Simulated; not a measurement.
Single points with r2SCAN, PAW, spin-restricted, at the geometries given.

Question: Which of them gave these results: gap on the mesh 2.56 eV, pressure 0.6 GPa, largest force 1.44 eV/Å, largest positive Bader charge +2.01 e?
A.
Nb3Te (500 eV, 5×5×5 mesh on the cell that ran, as a rule the primitive one, gaussian 0.0153 eV)
```cif
data_structure
_symmetry_space_group_name_H-M 'Pm-3n'
_symmetry_Int_Tables_number 223
_cell_length_a 5.3284
_cell_length_b 5.3284
_cell_length_c 5.3284
_cell_angle_alpha 90.000
_cell_angle_beta 90.000
_cell_angle_gamma 90.000
_cell_volume 151.29
loop_
_atom_site_label
_atom_site_type_symbol
_atom_site_symmetry_multiplicity
_atom_site_Wyckoff_symbol
_atom_site_fract_x
_atom_site_fract_y
_atom_site_fract_z
_atom_site_occupancy
Te1 Te 2 a 0.00000 0.00000 0.00000 1
Nb1 Nb 6 c 0.25000 0.00000 0.50000 1
```
B.
Ca3PPb (500 eV, 7×7×7 mesh on the cell that ran, as a rule the primitive one, fermi-dirac 0.1 eV)
Space group Pm-3m (No. 221). a = 5.209 Å, b = 5.209 Å, c = 5.209 Å, α = 90.00°, β = 90.00°, γ = 90.00°
```tsv
atom	site	symmetry	x	y	z
Pb	1a	m-3m	0.0000	0.0000	0.0000
P	1b	m-3m	0.5000	0.5000	0.5000
Ca	3c	4/mm.m	0.0000	0.5000	0.5000
```
C.
CsLuS2 (500 eV, 5×5×3 mesh on the cell that ran, as a rule the primitive one, fermi-dirac 0.1 eV)
```
CELL_PARAMETERS angstrom
2.01092 3.55732 0.03472
-1.99126 3.54596 -0.02325
0.10402 -2.35512 7.64508
ATOMIC_POSITIONS crystal
Lu 0.51126 0.46711 0.50567
S 0.17111 0.25782 0.70145
S 0.74947 0.75247 0.30375
Cs 0.96084 0.01444 0.99936
```

Answer: C. The others gave Nb3Te: no gap, -5.5 GPa; Ca3PPb: no gap, 6.2 GPa.

Origins: CsLuS2, a known structure type with other elements, at an estimated volume; Nb3Te, a database entry at a rescaled volume; Ca3PPb, a known structure type with other elements, at an estimated volume. Caveats for one or more cells: an odd or shifted mesh can miss the band edges, so this level's true gap may be smaller; many states at the Fermi level without spin polarisation, so a magnetic state may lie lower.

Cost: 3 timed runs behind this (inputs of 4 to 8 atoms) took 35 to 63 s of wall time each, on one thread (processor not recorded). The program was a development build.
